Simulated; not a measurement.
# ZrO2: band structure with RPBE

**Experimental background.**

“The Role of Oxygen Vacancies in Phase Transition and the Optical Absorption Properties within Nanocrystalline ZrO2”, 2024, pmc:11173411 quotes, for a bulk crystal of ZrO2: band gap 5.83 eV (direct).

Crystal: ZrO2.

```xyz
12
Lattice="5.1487 0.0000 0.0000 0.0000 5.2023 0.0000 -0.8478 0.0000 5.2552" Properties=species:S:1:pos:R:3 pbc="T T T"
Zr    0.8210    2.3946    3.7259
Zr    3.0560    4.9958    4.1568
Zr    3.4799    2.8077    1.5293
Zr    1.2449    0.2065    1.0983
O    -0.3601    0.8766    4.4474
O     4.2372    3.4777    3.4353
O     4.6611    4.3257    0.8077
O     0.0637    1.7246    1.8199
O     1.4816    3.8710    5.1459
O     2.3954    1.2699    2.7369
O     2.8193    1.3313    0.1093
O     1.9055    3.9324    2.5183
```

```
Program                             : unnamed code
Task                                : band structure
Functional                          : RPBE
Potentials or basis                 : built-in PAW
Cutoff                              : 420 eV (not typed: the program's choice for these potentials)
k mesh                              : 5 × 5 × 5
Occupations                         : fermi-dirac, width 0.05 eV
Spin                                : no spin polarisation
Path                                : [["G", "Y", "H", "C", "E", "M1", "A", "X", "H1"], ["M", "D", "Z"], ["Y", "D"]]
Points for each segment of the path : 10
```

```yaml
Pressure: 9.2 GPa
Largest_force: 0.152 eV/Å
Band_gap_on_the_k_mesh: 3.75 eV, indirect (least direct gap 3.80 eV)
Band_gap_along_the_path: 3.73 eV, indirect (least direct gap 3.78 eV)
```

Forces on the atoms (eV/Å):
```
Zr   0.002 -0.111  0.104
Zr  -0.002 -0.111 -0.104
Zr  -0.002  0.111 -0.104
Zr   0.002  0.111  0.104
O   -0.056  0.017 -0.108
O    0.056  0.017  0.108
O    0.056 -0.017  0.108
O   -0.056 -0.017 -0.108
O   -0.063 -0.118 -0.037
O    0.063 -0.118  0.037
O    0.063  0.118  0.037
O   -0.063  0.118 -0.037
```

Stress tensor (GPa, compression positive):
```
 9.08  0.00 -0.17
 0.00  9.63  0.00
-0.17  0.00  8.96
```

Levels at the corners of the path, in eV from the valence-band top:
```
point  band 45  band 46  band 47  band 48  band 49  band 50  band 51  band 52
    Γ    -0.59    -0.49    -0.21     0.00     4.11     4.42     4.71     4.97
    Y    -0.75    -0.75    -0.45    -0.45     4.32     4.32     4.58     4.58
    H    -0.98    -0.71    -0.61    -0.33     3.85     4.01     4.88     4.94
    C    -0.91    -0.91    -0.47    -0.47     3.92     3.92     4.94     4.94
    E    -0.99    -0.99    -0.68    -0.68     4.17     4.17     4.68     4.68
   M1    -0.98    -0.98    -0.67    -0.67     4.18     4.18     4.70     4.70
    A    -0.92    -0.92    -0.56    -0.56     4.35     4.35     4.67     4.67
    X    -0.71    -0.54    -0.41    -0.07     3.73     4.59     4.63     4.81
   H1    -0.98    -0.71    -0.61    -0.33     3.85     4.01     4.88     4.94
    M    -0.98    -0.98    -0.67    -0.67     4.18     4.18     4.70     4.70
    D    -0.87    -0.87    -0.64    -0.64     4.41     4.41     4.58     4.58
    Z    -0.81    -0.81    -0.42    -0.42     4.57     4.57     4.93     4.93
    Y    -0.75    -0.75    -0.45    -0.45     4.32     4.32     4.58     4.58
    D    -0.87    -0.87    -0.64    -0.64     4.41     4.41     4.58     4.58
```

Run time: 5.5 s on 4 threads of AMD EPYC 9R45 96-Core Processor (Zen 5), with other jobs on the host, peak memory 0.96 GiB.

Measured gap of ZrO2: 5.83 eV (direct; quoted in “The Role of Oxygen Vacancies in Phase Transition and the Optical Absorption Properties within Nanocrystalline ZrO2”, 2024, pmc:11173411). This calculation gives 3.73 eV (-2.10 eV). Spin-orbit coupling on Zr is left out. The value is that of RPBE, without temperature or zero-point motion. Semilocal functionals fall short of measured gaps as a rule.

Caveat: the pressure holds a Pulay correction of +0.6 GPa for the finite cutoff; the PAW data sets come from PBE, with cores solved anew for the run's functional, which leaves a small shift of forces and pressure.
